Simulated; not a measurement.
**CrN: strain and displacement**

```
Cr N
1.0
     0.00000    2.07200    2.07200
     2.07200    0.00000    2.07200
     2.07200    2.07200    0.00000
Cr N
1 1
Direct
  0.00000 0.00000 0.00000
  0.50000 0.50000 0.50000
```

Atoms are numbered in the order listed.

Conventional cell: a = 4.144 Å, b = 4.144 Å, c = 4.144 Å, α = 90.00°, β = 90.00°, γ = 90.00°. Cr (atom 1) has 6 N at 2.07 Å as nearest neighbours. N (atom 2) is surrounded by 6 Cr at 2.07 Å.

The cell is COD entry 1010974, as deposited and not checked against the literature; nothing was relaxed.

Other magnetic orders may lie lower; this is the state that the run reached.

Level of theory: DFT, PBE, all-electron LAPW, scalar-relativistic.

Sampling and basis: a Γ-centred 14×14×14 k mesh, Fermi–Dirac smearing of 0.05 eV, basis error target 0.5 meV/atom, spin-polarised from start moments Cr1 3 μB.

The unchanged cell is at 0.17 GPa, so energy changes include a term −P ΔV where the volume moves.

In a metal, stresses and small energies carry noise from the k mesh.

x, y and z are the Cartesian axes of the cell as listed; fractional coordinates follow a strain, and an engineering shear is twice the off-diagonal strain component.

With xy engineering shear strain of +1 %: energy change under 1 meV/atom; stress change (xx, yy, zz, yz, xz, xy) -0.03, -0.03, 0.00, 0.00, 0.00, -0.89 GPa, compression positive; moment 2.46 → 2.45 μB.

With x and y strained by -1 %, z held: energy change +3 meV/atom; stress change (xx, yy, zz, yz, xz, xy) 5.11, 5.11, 2.26, 0.00, 0.00, 0.00 GPa, compression positive; moment 2.46 → 2.36 μB.

**Question.** With this change (atom 2 (N) moved by (0.0000, 0.0000, 0.0800) Å), what becomes of the energy and stress and forces and moment?

**Answer.** Energy change +3 meV/atom; stress change (xx, yy, zz, yz, xz, xy) 0.20, 0.20, 2.39, 0.00, 0.00, 0.00 GPa, compression positive; change of the force on N2 (0.000, 0.000, -0.174) eV/Å; moment 2.46 → 2.45 μB.

**Question.** What force constant does this one finite step give for N2 along its displacement (all its periodic images move with it)?

**Answer.** k = −ΔF·u/|u|² = 2.18 eV/Å², so the force pulls the atom back.

Cost: 4 timed runs behind this (inputs of 2 atoms) took 76 s to 3.2 min of wall time each, on one thread (processor not recorded). The program was a development build.
